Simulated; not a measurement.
YSn$_{3}$, a database entry at a rescaled volume

```
CELL_PARAMETERS angstrom
4.65588 0.00000 0.00000
0.00000 4.65588 0.00000
0.00000 0.00000 4.65588
ATOMIC_POSITIONS crystal
Sn 0.00000 0.50000 0.50000
Sn 0.50000 0.00000 0.50000
Sn 0.50000 0.50000 0.00000
Y 0.00000 0.00000 0.00000
```

Single point with PBE, no spin polarisation. Cutoff 420 eV, PAW datasets, 7×7×7 Γ-centred k mesh, fermi-dirac filling (width 0.1 eV).

Question: Describe some of the short contacts.

Answer: Sn–Sn at 3.29 Å: least valence density 0.17 e/Å³ and ELF 0.35 there. Sn–Y at 3.29 Å: least valence density 0.14 e/Å³ and ELF 0.15 there. These are pseudo-fields; inside the PAW spheres they differ from the all-electron ones.

Question: Metal or insulator?

Answer: It is a metal, with about 1.9 states/eV a cell as the mean within 0.25 eV of the Fermi level, mostly Sn p (54 %), Y d (27 %) and Sn s (13 %).

Question: What does the stress say?

Answer: The pressure is 2.8 GPa (compression positive), so with the atoms held at these fractions the cell would first expand.

Question: What is the formation energy?

Answer: -0.43 eV an atom against the elements' usual phases (free molecules for gases, crystals otherwise, with no correction for O₂ or N₂), so it is bound against them; other compounds may still compete. Relaxing would lower it.

Question: Give the Bader charges.

Answer: Bader charges in e: Y +1.43, Sn -0.48. In the mean Y gives up most and Sn takes most.

Origin: a database entry at a rescaled volume.

Time and hardware: the run behind this (4 atoms in its input) needed 20 s of wall time on one thread (processor not recorded). The program was a development build.
